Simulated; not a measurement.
CaC2 under changes of volume

One of the cells (15.974 Å³/atom); the others are scaled copies at fixed shape and fractional positions:

```
Ca C
1.0
    -1.93430    1.93430    3.20211
     1.93430   -1.93430    3.20211
     1.93430    1.93430   -3.20211
Ca C
1 2
Cartesian
  0.0000 0.0000 0.0000
  0.0000 0.0000 2.5752
  0.0000 0.0000 3.8290
```

The cell comes from a database or a generator and needn't be the stable form of this composition.

```yaml
Program: an electronic-structure code
Functional: r2SCAN
Potentials_or_basis: built-in PAW
Cutoff: "500 eV (not typed: the program's choice for these potentials)"
k_mesh: 10 × 10 × 10
Occupations: fermi-dirac, width 0.05 eV
Spin: no spin polarisation
```

| volume (Å³/atom) | energy over the lowest point (meV/atom) | pressure (GPa) | gap on the mesh (eV) | largest force (eV/Å) |
| --- | --- | --- | --- | --- |
| 15.016 | 17.05 | 6.4 | 1.53 | 1.748 |
| 15.335 | 6.78 | 3.9 | 1.57 | 1.079 |
| 15.655 | 1.24 | 1.7 | 1.62 | 0.450 |
| 15.974 | 0.00 | -0.4 | 1.66 | 0.140 |
| 16.294 | ? | ? | ? | ? |
| 16.613 | 8.86 | -3.9 | 1.73 | 1.217 |
| 16.933 | 18.28 | -5.5 | 1.76 | 1.708 |

Problem. What does the run at 16.294 Å³/atom give?

Solution. Energy over the lowest point 2.66 meV/atom; pressure -2.2 GPa; gap on the mesh 1.69 eV; largest force 0.695 eV/Å.

Worked out: A Birch-Murnaghan fit of order 3 (a polynomial in V^(-2/3)) to the other rows has its minimum at 15.91 Å³/atom with B0 = V·E''(V) = 99 GPa and B' = 3.9 at fixed shape and positions, which overstates the stiffness. It gives 2.67 meV/atom at 16.294 Å³/atom, against the run's 2.66, and -dE/dV = -2.3 GPa, against -2.2. A straight line through the other rows of the gap, of slope 1.93 eV per unit of ln V, gives 1.69 eV, against the run's 1.69.

Energies are extrapolated to zero smearing.

Caveats: the PAW data sets come from PBE, with cores solved anew for the run's functional, which leaves a small shift of forces and pressure; forces of over 1 eV/Å show positions far from the minimum, so gaps and moduli don't describe the material at rest (some runs).

A mesh can miss the band edges.

Time and hardware: 7 timed runs behind this (r2SCAN single point; inputs of 3 atoms) took 16 to 26 s of wall time each (median 19 s), on 2 threads of Intel Xeon at 2.5 GHz (Skylake/Cascade Lake). Launch command: `dft run input.yaml --threads 2 --pin off --max-ram 5632MiB --backend cpu --events-out ev --progress --plain --runs-dir out`. The hosts were shared, and the program was a development build.
